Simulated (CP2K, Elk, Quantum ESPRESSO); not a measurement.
# Equation of state of GaN under LDA

```
Ga N
1.0
     3.18693    0.00000    0.00000
     1.59347    2.75996    0.00000
     1.59347    0.91999    2.60212
Ga N
1 1
Direct
  0.00000 0.00000 0.00000
  0.25000 0.25000 0.25000
```

The cell is a database's computed one, not the measured one.

The cell was scaled at fixed shape and fractions and run with CP2K, GTH_POTENTIALS Ga GTH-PADE-q13, N GTH-PADE-q5; TZVP-MOLOPT-PBE-GTH basis; LDA, k mesh 10 × 10 × 10 on the cell of 2 atoms, fermi-dirac occupations of 0.1 eV, no spin polarisation, no spin-orbit coupling. Energies are those that the program minimises, any entropy of the smearing included.

| V (Å³/atom) | energy over the lowest row (meV/atom) |
| --- | --- |
| 10.7572 | 11.41 |
| 10.9861 | 2.48 |
| 11.2150 | 0.00 |
| 11.4439 | ? |
| 11.6728 | 11.79 |
| 11.9016 | 24.91 |
| 12.1305 | 42.18 |

**Question.** Fit the third-order Birch-Murnaghan form, give V0, B0 and B′, and predict the energy left open.

**Answer.** With y = (V0/V)^(2/3), E = E0 + (9 V0 B0/16) [(y - 1)³ B′ + (y - 1)² (6 - 4y)]. Least squares through the rows shown give V0 = 11.1944 Å³/atom, E0 = -0.02 meV, B0 = 199.7 GPa (1 eV/Å³ = 160.218 GPa) and B′ = 4.40, with a largest miss of 0.02 meV. At V = 11.4439 the form with these constants gives 3.31 meV; the run gave 3.30 meV an atom. Other set-ups at this level, from all their volumes (Å³/atom, GPa): Elk, all-electron APW+lo, large basis: V0 11.078, B0 201.7; Quantum ESPRESSO, PseudoDojo 0.4.1 SR LDA standard: V0 11.038, B0 202.8.

Wall times with 2 atoms in the input: LDA equation of state in Quantum ESPRESSO, 2.3 min on one thread of Arm Neoverse V1. The times give a sense of scale. The hosts were shared with other jobs, which can slow a run. Quantum ESPRESSO was version 7.5.
